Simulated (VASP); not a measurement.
# MoP (P-6m2) in VASP: notebook

Aim: see how the results for MoP move with the level of theory and the settings. Levels: PBEsol, SCAN, PW91+D3(BJ), RPBE. Tasks: relaxation of cell and atoms, electron localisation function, single point.

All numbers are computed with VASP 6.6.1; they aren't measurements. Logs are shortened: lines on timing, memory, paths and dates and some standing lists are left out, and cuts for length are marked.

## Step 1: The crystal as given

Symmetry: P-6m2, No. 187, hexagonal system. The conventional cell has a = 3.223 Å, b = 3.223 Å, c = 3.191 Å, α = 90.00°, β = 90.00°, γ = 120.00°. Around Mo (site symmetry -6m2) lie 6 P at 2.45 Å. P (site symmetry -6m2) is surrounded by 6 Mo at 2.45 Å.

## Step 2: Relaxation of cell and atoms, PBEsol

Input file INCAR:

```
PREC = Accurate
ENCUT = 600
EDIFF = 1E-7
ISMEAR = -1
SIGMA = 0.005
LREAL = F
LASPH = T
NELM = 60
ALGO = Fast
ISIF = 8
LWAVE = F
LCHARG = F
GGA = PS
IBRION = 2
NSW = 40
EDIFFG = -0.01
PSTRESS = 0
ADDGRID = T
```

Input file KPOINTS:

```
regular mesh
0
Gamma
  10 10 8
```

Input file POSCAR:

```
MoP
1.0
    3.2230000000      0.0000000000      0.0000000000
   -1.6115000000      2.7911998764      0.0000000000
    0.0000000000      0.0000000000      3.1910000000
Mo P
1 1
Direct
    0.0000000000      0.0000000000      0.0000000000
    0.3333333333      0.6666666667      0.5000000000
```

Potentials or basis: VASP PAW PBE potentials, release 64 (Mo_sv, P).

Command:

```
$ cat potpaw_PBE.64/Mo_sv/POTCAR potpaw_PBE.64/P/POTCAR > POTCAR
$ mpirun -np 1 vasp_std > vasp.out
```

OUTCAR:

```text
PREC = Accurate
   ENCUT = 600
   EDIFF = 1E-7
   ISMEAR = -1
   LREAL = F
   LASPH = T
   NELM = 60
   ISIF = 8
   GGA = PS
   IBRION = 2
   NSW = 40
   EDIFFG = -0.01
   PSTRESS = 0

 ion  position               nearest neighbor table
   1  0.000  0.000  0.000-   2 2.45   2 2.45   2 2.45   2 2.45   2 2.45   2 2.45
   2  0.333  0.667  0.500-   1 2.45   1 2.45   1 2.45   1 2.45   1 2.45   1 2.45

  LATTYP: Found a hexagonal cell.
 ALAT       =     3.2230000000
 C/A-ratio  =     0.9900713621

  Lattice vectors:

 A1 = (   3.2230000000,   0.0000000000,   0.0000000000)
 A2 = (  -1.6115000000,   2.7911998764,   0.0000000000)
 A3 = (   0.0000000000,   0.0000000000,   3.1910000000)

Analysis of symmetry for initial positions (statically):
=====================================================================
 Subroutine PRICEL returns:
 Original cell was already a primitive cell.

 Routine SETGRP: Setting up the symmetry group for a
 hexagonal supercell.

 Subroutine GETGRP returns: Found 12 space group operations
 (whereof 12 operations were pure point group operations)
 out of a pool of 24 trial point group operations.

The static configuration has the point symmetry D_3h.

Analysis of symmetry for dynamics (positions and initial velocities):
=====================================================================
 Subroutine PRICEL returns:
 Original cell was already a primitive cell.

 Routine SETGRP: Setting up the symmetry group for a
 hexagonal supercell.

 Subroutine GETGRP returns: Found 12 space group operations
 (whereof 12 operations were pure point group operations)
 out of a pool of 24 trial point group operations.

The dynamic configuration has the point symmetry D_3h.

 Subroutine INISYM returns: Found 12 space group operations
 (whereof 12 operations are pure point group operations),
 and found     1 'primitive' translations

----------------------------------------------------------------------------------------

                                     Primitive cell

  volume of cell :      28.7064

  direct lattice vectors                    reciprocal lattice vectors
     3.223000000  0.000000000  0.000000000     0.310269935  0.179134430  0.000000000
    -1.611500000  2.791199876  0.000000000     0.000000000  0.358268861  0.000000000
     0.000000000  0.000000000  3.191000000     0.000000000  0.000000000  0.313381385

  length of vectors
     3.223000000  3.223000000  3.191000000     0.358268861  0.358268861  0.313381385

  position of ions in fractional coordinates (direct lattice)
     0.000000000  0.000000000  0.000000000
     0.333333333  0.666666667  0.500000000

  ion indices of the primitive-cell ions
   primitive index   ion index
                 1           1
                 2           2

----------------------------------------------------------------------------------------

 KPOINTS: regular mesh

Automatic generation of k-mesh.
 Grid dimensions read from file:
 generate k-points for:   10   10    8

 Generating k-lattice:

  Cartesian coordinates                     Fractional coordinates (reciprocal lattice)
     0.031026993  0.017913443  0.000000000     0.100000000 -0.000000000  0.000000000
     0.000000000  0.035826886  0.000000000     0.000000000  0.100000000  0.000000000
     0.000000000  0.000000000  0.039172673     0.000000000  0.000000000  0.125000000

  Length of vectors
     0.035826886  0.035826886  0.039172673

  Shift w.r.t. Gamma in fractional coordinates (k-lattice)
     0.000000000  0.000000000  0.000000000

 Subroutine IBZKPT returns following result:
 ===========================================

 Found     70 irreducible k-points:

 Following reciprocal coordinates:
            Coordinates               Weight
  0.000000  0.000000  0.000000      1.000000
  0.100000 -0.000000  0.000000      6.000000
  0.200000 -0.000000  0.000000      6.000000
  0.300000 -0.000000  0.000000      6.000000
  0.400000  0.000000  0.000000      6.000000
  0.500000 -0.000000  0.000000      3.000000
[... 16 lines left out ...]
  0.300000  0.100000  0.125000     24.000000
  0.400000  0.100000  0.125000     24.000000
 [... further k-points ...]
   k-points           NKPTS =     70   k-points in BZ     NKDIM =     70   number of bands    NBANDS=     13
   number of dos      NEDOS =    301   number of ions     NIONS =      2
   total plane-waves  NPLWV =  21952
   dimension x,y,z NGX =    28 NGY =   28 NGZ =   28
   dimension x,y,z NGXF=    56 NGYF=   56 NGZF=   56
   ions per type =               1   1
   NGX,Y,Z   is equivalent  to a cutoff of  14.44, 14.44, 14.59 a.u.
   NGXF,Y,Z  is equivalent  to a cutoff of  28.89, 28.89, 29.18 a.u.
 SYSTEM =  unknown system
   PREC   = accura    normal or accurate (medium, high low for compatibility)
   ISTART =      0    job   : 0-new  1-cont  2-samecut
   ICHARG =      2    charge: 1-file 2-atom 10-const
   ISPIN  =      1    spin polarized calculation?
   LNONCOLLINEAR =      F non collinear calculations
   LSORBIT =      F    spin-orbit coupling
   LASPH  =      T    aspherical Exc in radial PAW
   ENCUT  =  600.0 eV  44.10 Ry    6.64 a.u.   6.44  6.44  6.37*2*pi/ulx,y,z
   NELM   =     60;   NELMIN=  2; NELMDL= -5     # of ELM steps
   EDIFF  = 0.1E-06   stopping-criterion for ELM
   LREAL  =      F    real-space projection
   EDIFFG = -.1E-01   stopping-criterion for IOM
   NSW    =     40    number of steps for IOM
   IBRION =      2    ionic relax: 0-MD 1-quasi-New 2-CG
   NFREE  =      1    steps in history (QN), initial steepest desc. (CG)
   ISIF   =      8    stress and relaxation
   ISYM   =      2    0-nonsym 1-usesym 2-fastsym
   POTIM  = 0.5000    time-step for ionic-motion
   TEBEG  =    0.0;   TEEND  =   0.0 temperature during run
   PSTRESS=    0.0 pullay stress
   NELECT =      19.0000    total number of electrons
   NUPDOWN=      -1.0000    fix difference up-down
   EMIN   =  10.00;   EMAX   =-10.00  energy-range for DOS
   EFERMI =   0.00;   METHOD = LEGACY
   ISMEAR =    -1;   SIGMA  =   0.01  broadening in eV -4-tet -1-fermi 0-gaus
   EFERMI_NEDOS =   21; number of points for ismear=-14 and -15
   IALGO  =     68    algorithm
   IMIX   =      4    mixing-type and parameters
     AMIX     =   0.40;   BMIX     =  1.00
     AMIX_MAG =   1.60;   BMIX_MAG =  1.00
  volume/ion in A,a.u.               =      14.35        96.86
  Fermi-wavevector in a.u.,A,eV,Ry     =   1.426702  2.696076 27.694378  2.035479
  Thomas-Fermi vector in A             =   2.546951
   LORBIT       =      0    0 simple, 1 ext, 2 COOP (PROOUT), +10 PAW based schemes
   GGA     = PS    functional components
   LHFCALC =     F    Hartree Fock is set to
   AEXX    =    0.0000 exact exchange contribution
   IVDW    =     0    specifies the selected vdW correction
   LEPSILON=     F    determine dielectric tensor
   LRPA    =     F    only Hartree local field effects (RPA)
 conjugate gradient relaxation of ions
 non-spin polarized calculation
 RMM-DIIS sequential band-by-band and
  energy-cutoff  :      600.00
  volume of cell :       28.71
 maximum number of plane-waves:       974
 NGX is ok and might be reduce to    28
   NGX = 13   NGY = 13   NGZ = 13

--------------------------------------- Ionic step        1  -------------------------------------------

 number of electron      19.0000000 magnetization

 Free energy of the ion-electron system (eV)
  ---------------------------------------------------
  ext. energy  EPLUGINS =         0.00000000
  ---------------------------------------------------
  free energy    TOTEN  =       -19.05650616 eV

  energy without entropy =      -19.05644879  energy(sigma->0) =      -19.05647748

------------------------ aborting loop because EDIFF is reached ----------------------------------------

  FORCE on cell =-STRESS in cart. coord.  units (eV):
  Direction    XX          YY          ZZ          XY          YZ          ZX
  --------------------------------------------------------------------------------------
  -------------------------------------------------------------------------------------
  Total       -0.5608240     -0.5608240     -0.7897284      0.0000000      0.0000000      0.0000000
  in kB      -31.3010642    -31.3010642    -44.0768217      0.0000000      0.0000000      0.0000000
  external PRESSURE =     -35.5596501 kB  Pullay stress =       0.0000000 kB

 VOLUME and BASIS-vectors are now :
 -----------------------------------------------------------------------------
  energy-cutoff  :      600.00
  volume of cell :       28.71
      direct lattice vectors                 reciprocal lattice vectors
     3.223000000  0.000000000  0.000000000     0.310269935  0.179134430  0.000000000
    -1.611500000  2.791199876  0.000000000     0.000000000  0.358268861  0.000000000
     0.000000000  0.000000000  3.191000000     0.000000000  0.000000000  0.313381385
[... 37 lines left out ...]
 POSITION                                       TOTAL-FORCE (eV/Angst)
 -----------------------------------------------------------------------------------
     -1.58673      2.74830      0.00000        -0.000000      0.000000      0.000000
     -0.00000      1.83220      1.57098         0.000000      0.000000      0.000000
 -----------------------------------------------------------------------------------
    total drift:                                0.000000     -0.000000      0.000000

  FREE ENERGIE OF THE ION-ELECTRON SYSTEM (eV)
  ---------------------------------------------------
  free  energy   TOTEN  =       -19.0398717634 eV

  energy  without entropy=      -19.0398032099  energy(sigma->0) =      -19.03983749

--------------------------------------- Ionic step        3  -------------------------------------------

 number of electron      19.0000000 magnetization

 Free energy of the ion-electron system (eV)
  ---------------------------------------------------
  ext. energy  EPLUGINS =         0.00000000
  ---------------------------------------------------
  free energy    TOTEN  =       -19.06136575 eV

  energy without entropy =      -19.06130455  energy(sigma->0) =      -19.06133515

 E-fermi :  12.0683     XC(G=0): -12.7871

 val. band max:       11.9796074278   @ k =   0.3000  -0.0000   0.3750
 cond. band min:      12.0729187101   @ k =   0.2000  -0.0000   0.0000
 fundamental gap:      0.0933112823
 Fermi energy:        12.0682847099

 k-point     1 :       0.0000    0.0000    0.0000
  band No.  band energies     occupation
      1     -49.0347      2.00000
      2     -23.2312      2.00000
      3     -23.0018      2.00000
      4     -23.0018      2.00000
      5      -1.9753      2.00000
      6       7.7372      2.00000
      7       8.6948      2.00000
      8       8.6948      2.00000
      9      11.3721      2.00000
     10      12.3402      0.00000
     11      12.3402      0.00000
     12      16.2709      0.00000
     13      16.2709      0.00000

 k-point     2 :       0.1000   -0.0000    0.0000
  band No.  band energies     occupation
      1     -49.0313      2.00000
      2     -23.2265      2.00000
      3     -23.0377      2.00000
      4     -23.0099      2.00000
      5      -1.7875      2.00000
      6       7.6364      2.00000
      7       8.5368      2.00000
      8       8.8576      2.00000
      9      10.4894      2.00000
     10      12.2640      0.00000
     11      13.3647      0.00000
[... 339 lines left out ...]
 k-point    24 :       0.4000    0.1000    0.1250
  band No.  band energies     occupation
      1     -48.9960      2.00000
      2     -23.3419      2.00000
      3     -23.2236      2.00000
      4     -23.1014      2.00000
      5       0.7699      2.00000
      6       4.9842      2.00000
      7       7.4896      2.00000
      8       8.6574      2.00000
      9       9.8556      2.00000
     10      12.4282      0.00000
     11      13.8481      0.00000
     12      14.2688      0.00000
     13      16.4487      0.00000

 [... further k-points ...]

------------------------ aborting loop because EDIFF is reached ----------------------------------------

  FORCE on cell =-STRESS in cart. coord.  units (eV):
  Direction    XX          YY          ZZ          XY          YZ          ZX
  --------------------------------------------------------------------------------------
  -------------------------------------------------------------------------------------
  Total        0.0160093      0.0160093     -0.0494158      0.0000000     -0.0000000      0.0000000
  in kB        0.9070157      0.9070157     -2.7996713      0.0000000     -0.0000000      0.0000000
  external PRESSURE =      -0.3285466 kB  Pullay stress =       0.0000000 kB

 VOLUME and BASIS-vectors are now :
 -----------------------------------------------------------------------------
  energy-cutoff  :      600.00
  volume of cell :       28.28
      direct lattice vectors                 reciprocal lattice vectors
     3.206939423  0.000000000  0.000000000     0.311823788  0.180031548  0.000000000
    -1.603469712  2.777291009  0.000000000     0.000000000  0.360063096  0.000000000
     0.000000000  0.000000000  3.175098883     0.000000000  0.000000000  0.314950821

 POSITION                                       TOTAL-FORCE (eV/Angst)
 -----------------------------------------------------------------------------------
      0.00000      0.00000      0.00000        -0.000000      0.000000      0.000000
     -0.00000      1.85153      1.58755         0.000000      0.000000      0.000000
 -----------------------------------------------------------------------------------
    total drift:                                0.000000     -0.000000      0.000000

  FREE ENERGIE OF THE ION-ELECTRON SYSTEM (eV)
  ---------------------------------------------------
  free  energy   TOTEN  =       -19.0613657476 eV

  energy  without entropy=      -19.0613045508  energy(sigma->0) =      -19.06133515

 reached required accuracy - stopping structural energy minimisation
```

Wall time 59 s (1 thread of Intel Xeon Platinum 8488C (Sapphire Rapids), shared host); peak memory 0.3 GiB.

What came out:

```yaml
Free_energy: -19.0614 eV
Relaxed_volume: 14.14 Å³/atom
Relaxed_cell: a = 3.207 Å, b = 3.207 Å, c = 3.175 Å, α = 90.00°, β = 90.00°, γ = 120.00°
Space_group_after_relaxing_to_0.05_Å: P-6m2 (No. 187)
Energy_gained_by_relaxing: 2.4 meV/atom
Ionic_steps: 3
Pressure_after_relaxing: 0.0 GPa
Band_gap_on_the_k_mesh: none (metal or under the smearing width)
```

Stress tensor (GPa, compression positive):
```
 0.09  0.00  0.00
 0.00  0.09  0.00
 0.00  0.00 -0.28
```

The path:
```
step  energy change (eV)  largest force (eV/Å)  pressure (GPa)  volume (Å³)
   1              0.0000                0.0000           -3.56        28.71
   2              0.0166                0.0000            8.12        27.40
   3             -0.0049                0.0000           -0.03        28.28
```

Final structure:
```
Mo P
1.0
     3.20694    0.00000    0.00000
    -1.60347    2.77729    0.00000
     0.00000    0.00000    3.17510
Mo P
1 1
Direct
  0.00000 0.00000 0.00000
  0.33333 0.66667 0.50000
```

Caveat: the PAW data sets were made with another functional, which shifts forces and pressure a little.

## Step 3: Electron localisation function, SCAN, collinear spin, ferromagnetic start (volume scaled by 1.25)

Input file INCAR:

```
PREC = Accurate
ENCUT = 500
EDIFF = 0.001
ISMEAR = -5
SIGMA = 0.05
LREAL = F
LASPH = T
NELM = 60
ALGO = Normal
ISIF = 2
LWAVE = F
LCHARG = T
ISPIN = 2
MAGMOM = 1 0
LORBIT = 11
LMAXMIX = 4
METAGGA = SCAN
LMIXTAU = T
LELF = T
```

Input file KPOINTS:

```
regular mesh
0
Gamma
  7 7 5
```

Input file POSCAR:

```
MoP
1.0
    3.4718715030      0.0000000000      0.0000000000
   -1.7359357515      3.0067289203      0.0000000000
    0.0000000000      0.0000000000      3.4374005479
Mo P
1 1
Cartesian
    0.0000000000      0.0000000000      0.0000000000
   -0.0000000002      2.0044859470      1.7187002740
```

Potentials or basis: VASP PAW PBE potentials, release 64 (Mo, P).

Command:

```
$ cat potpaw_PBE.64/Mo/POTCAR potpaw_PBE.64/P/POTCAR > POTCAR
$ mpirun -np 1 vasp_std > vasp.out
```

Run time: 49 s. Hardware: 1 thread of Intel Xeon Platinum 8488C (Sapphire Rapids), shared host; peak memory 0.19 GiB.

These settings aren't checked as converged (typed here: EDIFF = 0.001; k = 7 × 7 × 5): the numbers below hold their error.

Results:

- Free energy: -45.6500 eV
- Pressure: -33.0 GPa
- Band gap on the k mesh: none (metal or under the smearing width)
- Net moment: 0.01 μB per cell
- Valence electrons inside the program's atomic spheres: Mo 4.90; P 2.40

Caveat: the k mesh is coarse (spacing up to 0.37 Å⁻¹), so the values aren't converged; the PAW data sets were made with another functional, which shifts forces and pressure a little; tetrahedron occupations give inexact forces and stress in metals.

## Step 4: Relaxation of cell and atoms, PW91+D3(BJ) (volume scaled by 0.96)

Input file run.py:

```python
from ase import Atoms
from ase.calculators.vasp import Vasp

atoms = Atoms(
    ['Mo', 'P'],
    cell=[[3.1794406062, 0.0, 0.0], [-1.5897203031, 2.7534763348, 0.0], [0.0, 0.0, 3.1478730917]],
    scaled_positions=[[0.0, 0.0, 0.0], [0.3333333333, 0.6666666667, 0.5]],
    pbc=True,
)
calc = Vasp(
    directory='calc',
    pp='PBE',
    setups='recommended',
    prec='Accurate',
    encut=600,
    ediff=1e-06,
    ismear=-5,
    sigma=0.05,
    lreal=False,
    lasph=True,
    nelm=80,
    algo='Normal',
    isif=3,
    lwave=False,
    lcharg=False,
    gga='91',
    ivdw=12,
    vdw_s6=1.0,
    vdw_s8=1.9598,
    vdw_a1=0.6319,
    vdw_a2=4.5718,
    ibrion=2,
    nsw=60,
    ediffg=-0.01,
    kpts=[10, 10, 8],
    gamma=True,
)
atoms.calc = calc

print('energy (eV):', atoms.get_potential_energy())
print('free energy (eV):', atoms.get_potential_energy(force_consistent=True))
print('forces (eV/A):')
print(atoms.get_forces())
print('stress (eV/A^3, Voigt):', atoms.get_stress())
print('Fermi level (eV):', calc.get_fermi_level())
print('cell (A, degrees):', atoms.cell.cellpar())
print('volume (A^3):', atoms.get_volume())
print('scaled positions:')
print(atoms.get_scaled_positions())
```

Potentials or basis: VASP PAW PBE potentials, release 64 (Mo_sv, P).

Command:

```
$ python run.py
```

It took 4.1 min on 1 thread of AMD EPYC 7R43 (Zen 3), shared host; peak memory 0.16 GiB.

The run converged. Its results:

```
Free energy                            : -18.4651 eV
Relaxed volume                         : 14.30 Å³/atom
Relaxed cell                           : a = 3.219 Å, b = 3.219 Å, c = 3.186 Å, α = 90.00°, β = 90.00°, γ = 120.00°
Space group after relaxing (to 0.05 Å) : P-6m2 (No. 187)
Energy gained by relaxing              : 14.5 meV/atom
Ionic steps                            : 9
Pressure after relaxing                : 0.0 GPa
Band gap on the k mesh                 : none (metal or under the smearing width)
Dispersion energy per atom             : -0.430 eV
```

The path:
| step | energy change (eV) | largest force (eV/Å) | pressure (GPa) | volume (Å³) |
| --- | --- | --- | --- | --- |
| 1 | 0.0000 | 0.0000 | 9.30 | 27.56 |
| 2 | 0.0920 | 0.0000 | -15.31 | 30.87 |
| 3 | -0.0287 | 0.0000 | -0.17 | 28.60 |
| 4 | -0.0287 | 0.0000 | 0.03 | 28.57 |
| 5 | -0.0287 | 0.0000 | 0.19 | 28.55 |
| 6 | -0.0290 | 0.0000 | 0.16 | 28.58 |
| 7 | -0.0290 | 0.0000 | 0.16 | 28.57 |
| 8 | -0.0290 | 0.0000 | -0.24 | 28.63 |
| 9 | -0.0290 | 0.0000 | 0.00 | 28.59 |

Final structure:
```
CELL_PARAMETERS angstrom
3.21917 0.00000 0.00000
-1.60959 2.78789 0.00000
0.00000 0.00000 3.18585
ATOMIC_POSITIONS crystal
Mo 0.00000 0.00000 0.00000
P 0.33333 0.66667 0.50000
```

Levels at points of the mesh, in eV from the Fermi level:
```tsv
k point	band 7	band 8	band 9	band 10	band 11	band 12	band 13
(0.00, 0.00, 0.00)	-3.31	-3.31	-0.69	0.29	0.29	4.15	4.15
(0.50, 0.00, 0.00)	-3.94	-3.72	-1.27	-0.42	1.73	2.38	4.68
(0.00, 0.00, 0.50)	-2.73	-2.73	-1.68	-1.68	1.36	2.95	2.95
(0.50, 0.00, 0.50)	-5.26	-4.44	-1.00	1.44	1.87	3.60	5.13
```

Caveat: the PAW data sets were made with another functional, which shifts forces and pressure a little; pairwise dispersion overbinds metals, which lowers pressure and volume; tetrahedron occupations give inexact forces and stress in metals.

[end of part 1 of 2]
